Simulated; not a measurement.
## Mo₃S₄, one structure, two calculations

Cell: an entry of the Crystallography Open Database (COD) whose atoms were relaxed with PBE, the cell held.

```cif
data_Mo3S4
_symmetry_space_group_name_H-M 'R-3:H'
_symmetry_Int_Tables_number 148
_cell_length_a 9.2000
_cell_length_b 9.2000
_cell_length_c 10.8800
_cell_angle_alpha 90.000
_cell_angle_beta 90.000
_cell_angle_gamma 120.000
loop_
_atom_site_label
_atom_site_type_symbol
_atom_site_symmetry_multiplicity
_atom_site_Wyckoff_symbol
_atom_site_fract_x
_atom_site_fract_y
_atom_site_fract_z
Mo Mo 18 f 0.8225 0.8385 0.3894
S7 S 6 c 0.0000 0.0000 0.2194
S9 S 18 f 0.9690 0.6825 0.4182
```

One atom of each set is listed; the run and its k-mesh use a cell of 14 atoms with edges of 6.43, 6.43, 6.43 Å.

First run. The numbers come from a DFT calculation (PBE, plane waves and PAW, scalar-relativistic, 420 eV cutoff, Γ-centred 6×6×6 k-points, Fermi–Dirac smearing 0.05 eV).

```tsv
site	V_zz (10²¹ V/m²)	η
Mo	2.38	0.61
S7	-1.19	0.00
S9	-4.26	0.88
```

Second run. The same atoms and settings, except that the functional is PBEsol.

Problem. What does the second run give?

Solution. 

| site | V_zz | η | change of V_zz |
| --- | --- | --- | --- |
| Mo | 2.40 | 0.62 | +0.02 |
| S7 | -1.32 | 0.00 | -0.13 |
| S9 | -4.09 | 0.92 | +0.17 |

The largest change of V_zz is on S9, from -4.26 to -4.09. In per cent, |V_zz| changes by +1 on Mo, -4 on S (all sites that start above 2).

With no gap above 0.1 eV, as in a metal, the gradients can converge slowly in k. Without spin–orbit coupling (the program notes it for Mo) the gradients can shift by some per cent, and by up to a factor of two, as the program warns.
For the second run: The largest force is 0.3 eV/Å, so the atoms aren't at the calculated equilibrium and relaxing them would move these values.

Time and hardware: of two timed runs behind this (inputs of 14 atoms), the shorter took 26 s of wall time and the longer 46 s, on 4 threads of Intel Xeon Platinum 8259CL (Skylake/Cascade Lake). Launch command: `dft run input.yaml --threads 4 --pin off --max-ram 8192MiB --backend cpu --events-out ev --progress --plain --runs-dir out`. The hosts were shared, and the program was a development build.
